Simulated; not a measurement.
# Two states of VPbO3

```
CELL_PARAMETERS angstrom
7.55079 0.00000 0.00000
0.00000 3.77539 0.00000
0.00000 0.00000 4.64000
ATOMIC_POSITIONS crystal
V 0.00000 0.00000 0.00000
V 0.50000 0.00000 0.00000
Pb 0.25000 0.50000 0.57080
Pb 0.75000 0.50000 0.57080
O 0.25000 0.00000 0.88060
O 0.75000 0.00000 0.88060
O 0.00000 0.50000 0.88060
O 0.50000 0.50000 0.88060
O 0.00000 0.00000 0.35800
O 0.50000 0.00000 0.35800
```

Level: r2SCAN, with U_eff = 4.83 eV on V d (atomic projectors); 500 eV; 3×5×4 Γ-centred mesh; fermi-dirac occupations (width 0.0767 eV); the program, fixed geometry.

State A: V1 down, V2 up (collinear spin). State B: V1 up, V2 up (collinear spin).

Question: Compare the two self-consistent states.

Answer: They are level within 1 meV an atom.

| state | free energy (meV/atom) | largest moment in a small sphere (μB) | net moment (μB/cell) | gap on mesh (eV) | pressure (GPa) | largest force (eV/Å) |
| --- | --- | --- | --- | --- | --- | --- |
| A | 0.0 | 0.81 | 0.00 | 1.95 | 5.6 | 0.82 |
| B | 0.8 | 0.81 | 2.00 | 1.55 | 5.7 | 0.84 |

Origin: a database entry at a rescaled volume. Caveats: no spin-orbit coupling, which can shift this gap by tenths of an eV; an odd or shifted mesh can miss the band edges, so this level's true gap may be smaller.

Timing: of two timed runs behind this (inputs of 10 atoms), the shorter took 93 s of wall time and the longer 4.3 min, on 2 threads (processor not recorded). The program was a development build.
